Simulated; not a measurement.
# HRh (Fm-3m): equation of state with a fit from a Python script

Where is the equilibrium volume of HRh (Fm-3m), and how stiff is it? Aim: an equation of state with a fit, for HRh (Fm-3m), run from a script.

Computed with an electronic-structure code through its Python package. Level of theory: DFT PBEsol, plane waves, PAW.

### 1 The system

The structure is cubic, space group Fm-3m (No. 225). Conventional cell: a = 4.025 Å, b = 4.025 Å, c = 4.025 Å, α = 90.00°, β = 90.00°, γ = 90.00°. H (site symmetry m-3m) has 6 Rh at 2.01 Å as nearest neighbours. Rh (site symmetry m-3m) has 6 H at 2.01 Å as nearest neighbours.

No structure file is read: the coordinates are typed or built in the script.

### 2 The script

The input, hrh.py:

```python
"""Energy against volume for HRh, with a fit."""

import warnings

import dft as az
import numpy as np
from scipy.optimize import curve_fit

vectors0 = np.array([
    [0.0, 2.012479, 2.012479],
    [2.012479, 0.0, 2.012479],
    [2.012479, 2.012479, 0.0],
])
sites = [
    ("H", [0.5, 0.5, 0.5]),
    ("Rh", [0.0, 0.0, 0.0]),
]


def crystal_on(cell):
    crystal = az.Crystal(lattice=az.Lattice.of(cell))
    for symbol, position in sites:
        crystal = crystal.atom(symbol, position)
    return crystal

def vinet(v, e0, v0, b0, b1):
    eta = (v / v0) ** (1 / 3)
    return e0 + 2 * b0 * v0 / (b1 - 1) ** 2 * (2 - (5 + 3 * b1 * (eta - 1) - 3 * eta) * np.exp(-1.5 * (b1 - 1) * (eta - 1)))

warnings.simplefilter("ignore", az.DeckWarning)

# uniform scaling of the cell
volumes, energies = [], []
for scale in np.linspace(0.94, 1.06, 7):
    cell = vectors0 * scale ** (1 / 3)
    job = crystal_on(cell).calculation()
    job = job.occupations("Methfessel-Paxton", width=0.1).functional("PBEsol")
    job = job.basis(500)
    job = job.kpoints(10, 10, 10)
    summary = job.run(threads=1, pin="off").report
    volumes.append(abs(np.linalg.det(cell)) / len(sites))
    energies.append(summary["free_energy_ev"] / len(sites))
    print(f"V = {volumes[-1]:8.4f} A^3/atom  F = {energies[-1]:.5f} eV/atom")

guess = (min(energies), volumes[int(np.argmin(energies))], 0.5, 4.5)
(e0, v0, b0, b1), _ = curve_fit(vinet, np.array(volumes), np.array(energies), p0=guess, maxfev=20000)
print(f"Vinet fit: V0 = {v0:.4f} A^3/atom, B0 = {160.21766 * b0:.1f} GPa, B1 = {b1:.2f}")
print("largest residual", round(1000 * float(np.abs(vinet(np.array(volumes), e0, v0, b0, b1) - energies).max()), 3), "meV/atom")
```

### 3 The input behind the calls

The engine receives this input (first run):

```yaml
crystal:
  lattice:
    - [0.0, 1.9713964724817845, 1.9713964724817845]
    - [1.9713964724817845, 0.0, 1.9713964724817845]
    - [1.9713964724817845, 1.9713964724817845, 0.0]
  atoms:
    - { symbol: H, position: [0.5, 0.5, 0.5] }
    - { symbol: Rh, position: [0.0, 0.0, 0.0] }
basis:
  ecutwfc: 500.0
kpoints:
  mp_grid:
    grid: [10, 10, 10]
hamiltonian:
  xc: pbesol
scf:
  occupations:
    method: methfessel_paxton
    width: 0.1
```

### 4 Launch

On the command line:

```console
$ python hrh.py
```

The log of the run:

```text
V =   7.6616 A^3/atom  F = -3177.19434 eV/atom
V =   7.8247 A^3/atom  F = -3177.20142 eV/atom
V =   7.9877 A^3/atom  F = -3177.20259 eV/atom
V =   8.1507 A^3/atom  F = -3177.19852 eV/atom
V =   8.3137 A^3/atom  F = -3177.18978 eV/atom
V =   8.4767 A^3/atom  F = -3177.17691 eV/atom
V =   8.6397 A^3/atom  F = -3177.16038 eV/atom
Vinet fit: V0 = 7.9402 A^3/atom, B0 = 259.8 GPa, B1 = 4.76
largest residual 0.004 meV/atom
```

It took 4.8 s on 1 thread of Arm Neoverse V2, shared host; peak memory 0.37 GiB.

### 5 Inputs of later runs

The engine's inputs for some of the other runs:

Run 2, against run 1:

```diff
@@ -3,3 +3,3 @@
-    - [0.0, 1.9713964724817845, 1.9713964724817845]
-    - [1.9713964724817845, 0.0, 1.9713964724817845]
-    - [1.9713964724817845, 1.9713964724817845, 0.0]
+    - [0.0, 1.9852800036546039, 1.9852800036546039]
+    - [1.9852800036546039, 0.0, 1.9852800036546039]
+    - [1.9852800036546039, 1.9852800036546039, 0.0]
```

Run 4, against run 1:

```diff
@@ -3,3 +3,3 @@
-    - [0.0, 1.9713964724817845, 1.9713964724817845]
-    - [1.9713964724817845, 0.0, 1.9713964724817845]
-    - [1.9713964724817845, 1.9713964724817845, 0.0]
+    - [0.0, 2.012479, 2.012479]
+    - [2.012479, 0.0, 2.012479]
+    - [2.012479, 2.012479, 0.0]
```

Run 7, against run 1:

```diff
@@ -3,3 +3,3 @@
-    - [0.0, 1.9713964724817845, 1.9713964724817845]
-    - [1.9713964724817845, 0.0, 1.9713964724817845]
-    - [1.9713964724817845, 1.9713964724817845, 0.0]
+    - [0.0, 2.0519493932554393, 2.0519493932554393]
+    - [2.0519493932554393, 0.0, 2.0519493932554393]
+    - [2.0519493932554393, 2.0519493932554393, 0.0]
```

### 6 What each run gave

The 7 runs, in the order started:

| run | volume (Å³/atom) | energy from run 3 (meV/atom) | SCF cycles | CPU time (s) |
| --- | --- | --- | --- | --- |
| 1 | 7.662 | 8.25 | 6 | 0.58 |
| 2 | 7.825 | 1.17 | 6 | 0.48 |
| 3 | 7.988 | 0.00 | 6 | 0.49 |
| 4 | 8.151 | 4.07 | 6 | 0.49 |
| 5 | 8.314 | 12.80 | 6 | 0.49 |
| 6 | 8.477 | 25.68 | 6 | 0.49 |
| 7 | 8.640 | 42.21 | 6 | 0.5 |

Energies are free energies F = E - TS of the smeared occupations. 

### 7 What came out

| quantity | value |
| --- | --- |
| runs compared | 7 |
| range of energy | 42.21 meV/atom |
| lowest point, volume (Å³/atom) | 7.988 |
| equilibrium volume (fit) | 7.94 Å³/atom |
| bulk modulus (fit) | 260 GPa |

A third-order Birch-Murnaghan fit through the 7 points (the script's own form differs a little) has its minimum at 7.94 Å³ an atom, 2.6 % below the typed cell, with a bulk modulus of 260 GPa and dB/dP = 4.8. From that minimum the energy rises by 8.5 meV an atom on the compressed side and 42.4 meV on the expanded side. Notes:
- Spin is left out of this run.
- For a metal this k-point mesh is coarse: on a finer one energies can move by several to tens of meV an atom and pressures by half a GPa or more, differences at one mesh by less.
- This cell is a computed structure, which may not be the phase found in nature.
